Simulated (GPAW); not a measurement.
MnS:

```
Mn S
1.0
     0.00000    2.60450    2.60450
     2.60450    0.00000    2.60450
     2.60450    2.60450    0.00000
Mn S
1 1
Direct
  0.00000 0.00000 0.00000
  0.50000 0.50000 0.50000
```

```yaml
Program: GPAW 26.7.0
Task: relaxation of cell and atoms
Functional: BLYP
Dispersion: D3(BJ)
Potentials_or_basis: PAW data sets generated in the run's folder for this functional
Cutoff: 600 eV
Basis: pw
k_mesh: 9 × 9 × 9
Occupations: fermi-dirac, width 0.05 eV
Spin: collinear spin, ferromagnetic start
Starting_moments: "[4.0, 0.0] μB"
```

At the start: pressure -7.2 GPa; volume 17.67 Å³/atom.

**Question.** Where does the relaxation end?

**Answer.** Over 27 steps the energy falls by 60.5 meV/atom and the volume is 15.82 Å³/atom (-10.4 %); space group Fm-3m (No. 225, to 0.05 Å); moment 4.11 μB per cell.

Step by step:
| step | energy change (eV) | largest force (eV/Å) | pressure (GPa) | volume (Å³) |
| --- | --- | --- | --- | --- |
| 1 | 0.0000 | 0.0000 | -7.17 | 35.33 |
| 2 | -0.0248 | 0.0000 | -6.61 | 34.74 |
| 3 | 0.5287 | 0.0000 | 4.85 | 29.48 |
| 4 | -0.0851 | 0.0000 | 86.46 | 31.40 |
| 5 | 0.5321 | 0.0000 | 5.22 | 29.38 |
| 6 | 0.5362 | 0.0000 | 5.64 | 29.26 |
| 7 | 0.4885 | 0.0000 | 39.94 | 30.96 |
| 8 | 0.5462 | 0.0000 | 6.53 | 29.01 |
| 9 | 0.5617 | 0.0000 | 7.57 | 28.67 |
| 10 | -0.0957 | 0.0000 | 64.52 | 31.42 |
| 11 | 0.5777 | 0.0000 | 8.39 | 28.36 |
| 12 | 0.5990 | 0.0000 | 9.35 | 27.98 |
| 13 | -0.0982 | 0.0000 | -4.58 | 32.57 |
| 14 | 0.5044 | 0.0000 | 6.72 | 30.82 |
| 15 | -0.1178 | 0.0000 | -3.82 | 31.82 |
| 16 | -0.1043 | 0.0000 | 45.82 | 31.45 |
| 17 | -0.1185 | 0.0000 | -3.65 | 31.79 |
| 18 | -0.1191 | 0.0000 | -3.44 | 31.77 |
| 19 | -0.0537 | 0.0000 | 144.83 | 31.36 |
| 20 | -0.1193 | 0.0000 | -3.34 | 31.76 |
| 21 | -0.1195 | 0.0000 | -3.23 | 31.75 |
| 22 | -0.1102 | 0.0000 | 32.21 | 31.47 |
| 23 | -0.1200 | 0.0000 | -2.86 | 31.72 |
| 24 | -0.1204 | 0.0000 | -2.46 | 31.70 |
| 25 | -0.1203 | 0.0000 | 4.74 | 31.58 |
| 26 | -0.1209 | 0.0000 | -1.17 | 31.66 |
| 27 | -0.1210 | 0.0000 | -0.45 | 31.64 |

Final structure:
```yaml
crystal:
  lattice:
    - [0.00000, 2.51046, 2.51046]
    - [2.51046, 0.00000, 2.51046]
    - [2.51046, 2.51046, 0.00000]
  atoms:
    - { symbol: Mn, position: [0.00000, 0.00000, 0.00000] }
    - { symbol: S, position: [0.50000, 0.50000, 0.50000] }
```

Caveat: each step starts from the last one's moments, so a moment once lost doesn't come back; the real-space grid changes only in steps as the cell moves; the volume moved by -10 % from the deposited cell, more than functionals usually miss; a cell with one magnetic atom can't hold antiferromagnetic order, which such compounds often take; pairwise dispersion overbinds metals, which lowers pressure and volume.

The BLYP+D3(BJ) cell relaxation behind this (2 atoms in its input) took 13 min of wall time on one thread of Arm Neoverse V1. The host was shared with other jobs.
